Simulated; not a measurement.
# CrSe2 (P-3m1): a series of runs

The runs below take CrSe2 through phonons, elastic constants, with PBE.

Program: an electronic-structure code. These are calculated values, not measurements. Logs are shortened: lines on timing, memory, paths and dates and some standing lists are left out, and cuts for length are marked.

**1. Starting point**

Symmetry: P-3m1, No. 164, trigonal system. The conventional cell has a = 3.528 Å, b = 3.528 Å, c = 5.773 Å, α = 90.00°, β = 90.00°, γ = 120.00°. Se (site symmetry 3m) is surrounded by 3 Cr at 2.49 Å. Around Cr (site symmetry -3m) lie 6 Se at 2.49 Å.

The cell comes from a database or a generator and needn't be the stable form of this composition.

**2. Phonons, PBE, collinear spin, ferromagnetic start**

Input file input.yaml:

```yaml
crystal:
  lattice:
    - [3.5280658036, 0.0, 0.0]
    - [-1.7640329018, 3.0553946121, 0.0]
    - [0.0, 0.0, 5.7730268628]
  atoms:
    - { symbol: Se, position: [0.3333333333, 0.6666666667, 0.24714899] }
    - { symbol: Se, position: [0.6666666667, 0.3333333333, 0.75285101] }
    - { symbol: Cr, position: [0.0, 0.0, 0.0], spin: 3.0 }
hamiltonian:
  xc: pbe
  pseudopotentials: { kind: paw }
magnetization:
  spin_polarized: true
kpoints:
  mp_grid: { grid: [7, 7, 4] }
scf:
  occupations: { method: fermi_dirac, width: 0.05 }
phonons:
  method: dfpt
```

Potentials or basis: built-in PAW.

Started as:

```bash
$ dft run input.yaml --threads 2 --pin off --max-ram 5632MiB --backend cpu --events-out ev --progress --plain --runs-dir out
```

What it wrote:

```text
Warning: RAYON_NUM_THREADS=2 ignored (pool sized by the plan → 2); use --threads N
Engine: dft, x86_64-unknown-linux-gnu
Pseudopotentials: kind: paw
Pseudopotential: Se, paw, valence charge 16, recommended cutoff 420 eV (normal), Se.paw
Pseudopotential: Cr, paw, valence charge 14, recommended cutoff 420 eV (normal), Cr.paw
Functional definition: PBE
  parameter kappa = 0.804
  parameter beta = 0.06672455060314922
  exchange = pbe_x(kappa = kappa, mu = beta*pi^2/3)
  correlation = pbe_c(beta = beta)
Crystal: 3 atoms, lattice volume = 62.231 Å³
Basis set: ecut = 420 eV, 1213 PW (Γ), exchange–correlation on 48×48×80 points (8 copies of the dense FFT grid, shifted against one another)
Bands: 30, of which v1, the nominal top of the filled ones, is band 23 counted from 1 (22 counted from 0)
Symmetry: 12 space group operations
Space group: P-3m1 (ITA 164), of the structure as read, at distance tolerance 4.0e-5 Å
Magnetic group: BNS 164.85 (UNI 1315), of the structure as read, at distance tolerance 4.0e-5 Å
k-points: 28 of 196
Non-local potential: Se, projectors of the file, l = 0: 2, l = 1: 2, l = 2: 3, l = 3: 1
Non-local potential: Cr, projectors of the file, l = 0: 3, l = 1: 2, l = 2: 3, l = 3: 1
PAW form: soft (Blöchl's): semilocal exchange-correlation on the pseudo side does not see the compensation charge
PAW one-centre angular grid: Se, 590 points (default); XC on 64 Gauss nodes
PAW one-centre angular grid: Cr, 590 points (default); XC on 64 Gauss nodes
Initial density: superposition of atomic densities (chi_scale 0.1, normalization cell, long waves kept (reshape's long-wave potential 0.06 eV rms))
Starting moments: Σ|m| = 3 μB on 1 of 3 sites
Initial wavefunctions: pseudopotential atomic-orbital guess
Functional: x = pbe(κ = 0.804, μ = 0.2195149727645171), c = pbe(β = 0.06672455060314922)
SCF 1 converged in 14 iterations: F = -14317.280973 eV  dr2 = 5.84e-10
a single point of the input's cell can leave the moments in the input for a lower state (scf.lower_state_search): this run first made a single point of its cell. This run's own SCFs start from the density of the state that the single point found, with the moments in the input. The single point stayed on the moments in the input.
k-points: 60 of 196 (irreducible under 2 space group operations, time reversal used)
Initial density: read from a saved state, or passed on in memory by an earlier SCF of this step, an earlier step, the calling program or the single point that the run made first
Stability of the state it starts from, as read at its close in the collinear treatment: not read negative (Ritz values of 1 − χ₀K, real part plus size of imaginary part, from 0.91 to 1.1, by its mixing steps under the symmetry group of the SCF that read it); its run was given moments
Starting moments: Σ|m| = 3 μB on 1 of 3 sites; this step starts from the density that it was given
iter 1 solved again at ethr=8.19e-8 eV; its pass at ethr=3.10e-3 eV (dr2=3.77e-5 eV) is discarded
SCF iter   1: F=—  HF=-14317.280974 eV  |F-HF|=—  |Δ(HF+E_count)|=         —  Δρ=4.81e-7 (↑4.81e-7 ↓3.76e-7)  dr2=5.57e-10  dr2_m=2.23e-11  M=2.164 μB ∫|m|=3.188 μB  β_m=0.65  ethr=8.19e-8  ⟨swp⟩=3.0  Hψ=22103  notcnv=0
eigensolver tolerance schedule: the retry pair's looser diagonalisation over-reported the residual by 67638.83 of it (diagonalisation noise at an unbounded share of the residual, at the tolerance the schedule requests for it); recorded, not acted on — ethr = c·dr2/N_el stays at c = 1.0e-1
preconditioner: auto → none  [metal: Δε(μ)=0.072 eV  Ē_g=9.178 eV  σ=0.050 eV  W_gap=0.34  n_scr=2 (ndim 8)  ℏωp=20.0 eV  f_vac=0.039  D(μ)=1.68/eV (n_scr^D=10)]
SCF iter   2: F=—  HF=-14317.280973 eV  |F-HF|=—  |Δ(HF+E_count)|=   1.68e-6  Δρ=2.83e-7 (↑2.83e-7 ↓2.20e-7)  dr2=2.50e-10  dr2_m=9.33e-12  M=2.164 μB ∫|m|=3.188 μB  β_m=0.47  ethr=1.21e-12  ⟨swp⟩=3.1  Hψ=8845  notcnv=0
SCF iter   3: F=—  HF=-14317.280973 eV  |F-HF|=—  |Δ(HF+E_count)|=  1.82e-12  Δρ=1.40e-7 (↑1.40e-7 ↓1.15e-7)  dr2=4.30e-11  dr2_m=1.70e-12  M=2.164 μB ∫|m|=3.188 μB  β_m=0.51  ethr=1.00e-12  ⟨swp⟩=2.0  Hψ=4357  notcnv=0
SCF iter   4: F=—  HF=-14317.280973 eV  |F-HF|=—  |Δ(HF+E_count)|=  4.55e-11  Δρ=7.90e-8 (↑7.90e-8 ↓5.09e-8)  dr2=1.06e-11  dr2_m=3.04e-13  M=2.164 μB ∫|m|=3.188 μB  β_m=0.51  ethr=1.00e-12  ⟨swp⟩=1.0  Hψ=3602  notcnv=0
SCF iter   5: F=—  HF=-14317.280973 eV  |F-HF|=—  |Δ(HF+E_count)|=  1.09e-11  Δρ=2.08e-8 (↑2.08e-8 ↓1.50e-8)  dr2=1.33e-12  dr2_m=2.55e-14  M=2.164 μB ∫|m|=3.188 μB  β_m=0.48  ethr=1.00e-12  ⟨swp⟩=1.0  Hψ=3600  notcnv=0
SCF iter   6: F=-14317.280973 eV  HF=-14317.280973 eV  |F-HF|=3.64e-12  |Δ(HF+E_count)|=  3.64e-12  Δρ=2.03e-8 (↑2.03e-8 ↓1.00e-8)  dr2=6.56e-13  dr2_m=1.91e-14  M=2.164 μB ∫|m|=3.188 μB  ethr=1.00e-12  ⟨swp⟩=3.0  Hψ=12782  notcnv=0
SCF 2 converged in 6 iterations: F = -14317.280973 eV  dr2 = 6.56e-13
DFPT response loops at Γ: preconditioner auto → Kerker (q_TF=auto, 2.594 Å⁻¹) (partly filled bands, converged f_vac=0.039); β = 1.00, the filter's whole step (`scf.mixing.beta` (0.30) is not read by the response loops under this deck's `scf.mixing.preconditioner`; to damp them name `kerker` or `kerker_dos`, under which they read `scf.mixing.beta`, and type it under 1.00, their step now; both keys bind the ground state too); Broyden in place of MSR1
SCF converged after 6 iterations
Magnetization: 2.1641 μB (24.0820 up, 21.9180 down)
Absolute magnetization: 3.1643 μB (∫|ρ↑−ρ↓|, with the PAW one-centre terms)
Spin contamination: 0.2603 ħ² per cell (⟨S²⟩ above its minimum at these occupations)
Per-site moments (μB) at R_I (Å): [(-0.17906831764722253, 1.025859768643808), (-0.17906831764722222, 1.0258597686438078), (2.405454044308164, 1.0258597686438078)]
Free energy (F): -14317.280973 eV
Harris-Foulkes:  -14317.280973 eV  (|F-HF|=3.64e-12)
Internal energy: -14317.266892 eV  (E = F + TS)
E sigma→0 (E₀):  -14317.273932 eV
Entropy (-TS):   -0.014081 eV (-4.694 meV/atom)
Fermi energy:    9.648055 eV
--- Per-component energies (eV) ---
  E_band       = -983.806350
  E_kinetic    = 577.861158
  E_local      = -6639.758726  (includes V_loc(G=0)·N_el)
  E_nonlocal   = -1109.504497
  E_hartree    = 3182.490613
  E_xc         = -347.023893
  E_vxc        = -373.054154  (∫ρ·V_xc dr)
  E_paw        = -5019.713119  (= ΣΔE_a)
  E_vpaw       = 195.669503  (= ΣTr[D̂ρ^β])
  E_aug_tail   = -0.000836  (compensation charges beyond the density's cutoff)
  E_ewald      = -4961.617592
  E_smearing   = -0.014081  (= −TS)
  E_closure    = -0.000000  (closes the sum)
  Σ components = -14317.280973   (vs F -14317.280973, Δ=0.00e0)
--- Band table (eV; the first three rows and the last of 120) ---
  k-point 0 ↑: bands = ["-62.8747", "-37.6348", "-37.6348", "-37.6331", "-37.6331", "-37.6185", "-37.6185", "-37.6179", "-37.6179", "-37.6102", "-37.6099", "-34.2226", "-34.2226", "-34.2196", "-4.3140", "-2.5767", "4.2896", "6.8095", "6.8095", "8.5111", "8.5111", "8.8922", "10.4198", "10.4198", "10.5367", "12.4294", "12.4294", "15.3882", "15.8498", "18.8174"]
  k-point 1 ↑: bands = ["-62.8747", "-37.6349", "-37.6349", "-37.6330", "-37.6330", "-37.6184", "-37.6184", "-37.6179", "-37.6179", "-37.6102", "-37.6100", "-34.2226", "-34.2226", "-34.2196", "-4.1642", "-2.8502", "4.8948", "6.8278", "6.8278", "8.5063", "8.5063", "8.5362", "9.8527", "10.3038", "10.3038", "12.5913", "12.5913", "15.5864", "16.7670", "18.6952"]
  k-point 2 ↑: bands = ["-62.8747", "-37.6350", "-37.6350", "-37.6329", "-37.6329", "-37.6182", "-37.6182", "-37.6181", "-37.6181", "-37.6101", "-37.6100", "-34.2226", "-34.2226", "-34.2196", "-3.9296", "-3.1991", "5.8375", "6.8466", "6.8466", "7.5996", "8.5016", "8.5016", "9.5317", "10.1990", "10.1990", "12.7454", "12.7454", "15.8523", "17.4005", "18.5746"]
  k-point 59 ↓: bands = ["-60.2564", "-37.6707", "-37.6701", "-37.6696", "-37.6690", "-37.6521", "-37.6518", "-37.6507", "-37.6504", "-37.6407", "-37.6405", "-31.6704", "-31.6542", "-31.6487", "-3.0975", "-2.6142", "5.2887", "5.6907", "7.1349", "7.3226", "7.6399", "8.2298", "11.2268", "11.6114", "11.8965", "12.6621", "13.3515", "16.4002", "18.0178", "18.3084"]
--- Phonons (Γ-DFPT): 4 representative perturbations + reference, on 60 of 196 k-points (Σ response iterations 13) ---
  k mesh reduced under 2 symmetry operations, with k and −k counted as one. Each operation leaves every solved perturbation unchanged. A smaller set is not used because it would not reduce the number of displacements times k-points to solve
  ASR residual: 3.660e-4 → 0.000e0 eV/Å²; symmetrization residual: 9.093e-6 eV/Å²
  ASR residual per site (eV/Å²): 6.59e-5 6.59e-5 3.66e-4
  Γ frequencies (cm⁻¹): 0.00 0.00 0.00 141.59 141.59 187.30 187.30 188.35 251.32
  non-analytic LO–TO correction: not included (Born effective charges unavailable; polar crystals: no LO–TO splitting at Γ)
```

Run time: 47 s. Hardware: 2 threads of Intel Xeon Platinum 8259CL at 2.50GHz (Skylake/Cascade Lake), shared host; peak memory 0.95 GiB.

What came out:

- Free energy: -14317.2810 eV
- Band gap on the k mesh: none (metal or under the smearing width)
- Net moment: 2.16 μB per cell
- Absolute moment: 3.16 μB per cell
- Site moments: Se -0.18; Cr +2.41 μB
- Highest phonon frequency at Γ: 251 cm⁻¹

Levels at points of the mesh, in eV from the Fermi level:
Spin up:
| k point | band 22 | band 23 | band 24 | band 25 | band 26 | band 27 |
| --- | --- | --- | --- | --- | --- | --- |
| (0.00, 0.00, 0.00) | -0.76 | 0.77 | 0.77 | 0.89 | 2.78 | 2.78 |
| (0.00, 0.00, -0.50) | -1.15 | -0.12 | 0.55 | 0.55 | 3.10 | 3.10 |
Spin down:
| k point | band 19 | band 20 | band 21 | band 22 | band 23 | band 24 | band 25 | band 26 |
| --- | --- | --- | --- | --- | --- | --- | --- | --- |
| (0.00, 0.00, 0.00) | -2.12 | 0.54 | 0.54 | 0.67 | 1.26 | 1.26 | 1.67 | 3.55 |
| (0.00, 0.00, -0.50) | -2.06 | -2.06 | 0.32 | 0.32 | 1.25 | 1.25 | 2.07 | 3.86 |

Phonon frequencies in cm⁻¹ (negative: imaginary):
| q point | frequencies |
| --- | --- |
| (0.000, 0.000, 0.000) | 0 0 0 142 142 187 187 188 251 |

Caveat: this functional lacks dispersion, which binds the layers, so the pressure and a relaxed spacing across them are unreliable; a cell with one magnetic atom can't hold antiferromagnetic order, which such compounds often take.

**3. Elastic constants, PBE, collinear spin, ferromagnetic start**

input.yaml, as its differences from that of step 2:

```diff
@@ -18,3 +18,7 @@
   occupations: { method: fermi_dirac, width: 0.05 }
-phonons:
-  method: dfpt
+output:
+  forces: true
+  stress: true
+elastic:
+  mode: relaxed_ion
+  stencil: two_point
```

Potentials or basis: built-in PAW.

Started as:

```bash
$ dft run input.yaml --threads 2 --pin off --max-ram 5632MiB --backend cpu --events-out ev --progress --plain --runs-dir out
```

Wall time 1.8 min (2 threads of Intel Xeon Platinum 8259CL at 2.50GHz (Skylake/Cascade Lake), shared host); peak memory 0.6 GiB.

The run converged. Its results:

| Item | Value |
| --- | --- |
| Free energy | -14317.2817 eV |
| Pressure | -0.1 GPa |
| Band gap on the k mesh | none (metal or under the smearing width) |
| Net moment | 2.17 μB per cell |
| Absolute moment | 3.18 μB per cell |
| Site moments | Se -0.18; Cr +2.41 μB |
| Voigt bulk modulus | 42 GPa |

Stress tensor (GPa, compression positive):
```
-0.43  0.00  0.00
 0.00 -0.43  0.00
 0.00  0.00  0.70
```

Levels at points of the mesh, in eV from the Fermi level:
Spin up:
```tsv
k point	band 21	band 22	band 23	band 24	band 25	band 26	band 27	band 28
(0.00, 0.00, 0.00)	-1.13	-0.77	0.78	0.78	0.89	2.75	2.75	5.75
(0.00, 0.00, -0.50)	-1.14	-1.14	-0.13	0.55	0.55	3.08	3.08	6.22
```
Spin down:
```
            k point  band 19  band 20  band 21  band 22  band 23  band 24  band 25  band 26
 (0.00, 0.00, 0.00)    -2.09     0.55     0.55     0.68     1.27     1.27     1.67     3.52
(0.00, 0.00, -0.50)    -2.02    -2.02     0.32     0.32     1.26     1.26     2.06     3.84
```

Elastic tensor in Voigt notation (GPa, in the Cartesian axes of the cell as first typed):
```
102  33  16  -4   0   0
 33 102  16   4   0   0
 17  17  42   0   0   0
 -4   4   0  13   0   0
  0   0   0   0  13  -4
  0   0   0   0  -4  35
```

Caveat: elastic constants of metals need much finer meshes, so these are rough; this functional lacks dispersion, which binds the layers, so the pressure and a relaxed spacing across them are unreliable; a cell with one magnetic atom can't hold antiferromagnetic order, which such compounds often take.
